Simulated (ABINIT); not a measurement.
Runs of ABINIT 10.8.3 (patched build) on YS. Symmetry: Fm-3m, No. 225, cubic system. The conventional cell has a = 5.487 Å, b = 5.487 Å, c = 5.487 Å, α = 90.00°, β = 90.00°, γ = 90.00°. Y (site symmetry m-3m) is surrounded by 6 S at 2.74 Å. Around S (site symmetry m-3m) lie 6 Y at 2.74 Å. 

```csv
task,level,potentials or basis,cell,k mesh,cutoff (eV),cell freedom (optcell),optimiser (ionmov),cutoff smearing ecutsm (Ha),force stop (Ha/bohr),bands in the sums,gap on the mesh (eV),pressure (GPa)
relaxation of cell and atoms,LDA,PseudoDojo NC SR LDA v0.4.1 standard,relaxed,6 × 6 × 6,980,2,2,0.5,2e-05,-,none,0.0
optical spectrum,PBEsol,PseudoDojo NC SR PBEsol v0.4.1 standard,as given,"6 × 6 × 6, with 4 shifts",816,-,-,-,-,14,-,(a)
phonons,LDA,PseudoDojo NC SR LDA v0.4.1 standard,cell relaxed at zero pressure by an earlier run,"4 × 4 × 4, with 4 shifts",980,-,-,0.5,-,-,-,0.3
single point,PBEsol,PseudoDojo NC SR PBEsol v0.4.1 standard,as given,6 × 6 × 6,816,-,-,-,-,-,none,-2.1
single point,LDA,PseudoDojo NC SR LDA v0.4.1 standard,cell relaxed,6 × 6 × 6,980,-,-,-,-,-,none,0.0
```

Alike in all rows: no spin polarisation; smearing fermi-dirac 0.05 eV.

Estimate the missing entries.

(a) -2.0.

Caveats: the cutoff is short for stress, so the pressure is rough (some runs); the intraband (Drude) term is left out (some runs); spectra need much finer meshes, so this one isn't converged (some runs); independent-particle spectra lack excitons (some runs); the mesh is coarse for a metal's response (some runs).

A k mesh can miss the band edges, and the runs leave out spin-orbit coupling on Y.

A gap of «none» marks a metal or a gap under the smearing width.

Run times: 5 timed runs behind this took 14 s to 1.8 min of wall time each (median 92 s), on one thread of Arm Neoverse V1 or Arm Neoverse V2. Among them: LDA single point (2 atoms), 14 s; PBEsol single point (2 atoms), 15 s; LDA cell relaxation (2 atoms), 95 s; LDA phonon run, 1.8 min. The times give a sense of scale, and aren't a controlled comparison. The hosts were shared, so the times are rough.
